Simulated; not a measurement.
## HfP₂O₇: field gradients at two levels of theory

Cell: a Materials Project structure (computed, not necessarily an observed phase).

Space group Pa-3 (No. 205); a = 8.3882 Å.

| site | Wyckoff | site symmetry | x | y | z |
| --- | --- | --- | --- | --- | --- |
| Hf | 4a | .-3. | 0.0000 | 0.0000 | 0.0000 |
| P | 8c | .3. | 0.1079 | 0.8921 | 0.3921 |
| O13 | 4b | .-3. | 0.0000 | 0.0000 | 0.5000 |
| O15 | 24d | 1 | 0.0572 | 0.7224 | 0.4207 |

One atom of each set is listed.

First run. Computed with an electronic-structure code: DFT, PBE, plane waves and PAW, scalar-relativistic, 420 eV cutoff, Γ-centred 3×3×3 k-points, Fermi–Dirac smearing 0.02 eV.

```tsv
site	V_zz (10²¹ V/m²)	η
Hf	0.91	0.00
P	5.27	0.00
O13	15.69	0.00
O15	9.51	0.05
```

Second run. The same atoms and settings, except that the functional is r2SCAN and the cutoff is 500 eV.

**Question.** What does the second run give?

**Answer.** 

```tsv
site	V_zz	η	change of V_zz
Hf	0.88	0.00	-0.03
P	5.50	0.00	+0.23
O13	15.93	0.00	+0.24
O15	9.62	0.05	+0.11
```

The largest change of V_zz is on O13, from 15.69 to 15.93. In per cent, |V_zz| changes by -3 on Hf, +4 on P, +1 to +2 on O (all sites that start above 0.5).

Without spin–orbit coupling the gradients at and beside Hf can be off by some per cent, at some sites by more.
For the first run: At this cell the PBE pressure is 7 GPa, so with PBE the cell would grow if it were relaxed. The entry's cell may itself be off. The largest force is 0.5 eV/Å, so the atoms aren't at the calculated equilibrium and relaxing them would move these values.

Cost: of two timed runs behind this (inputs of 40 atoms), the shorter took 65 s of wall time and the longer 2.1 min, on one thread of Arm Neoverse V1. Launch command: `dft run input.yaml --threads 1 --pin off --max-ram 2560MiB --backend cpu --events-out ev --progress --plain --runs-dir out`. The hosts were shared with other jobs. The program was a development build.
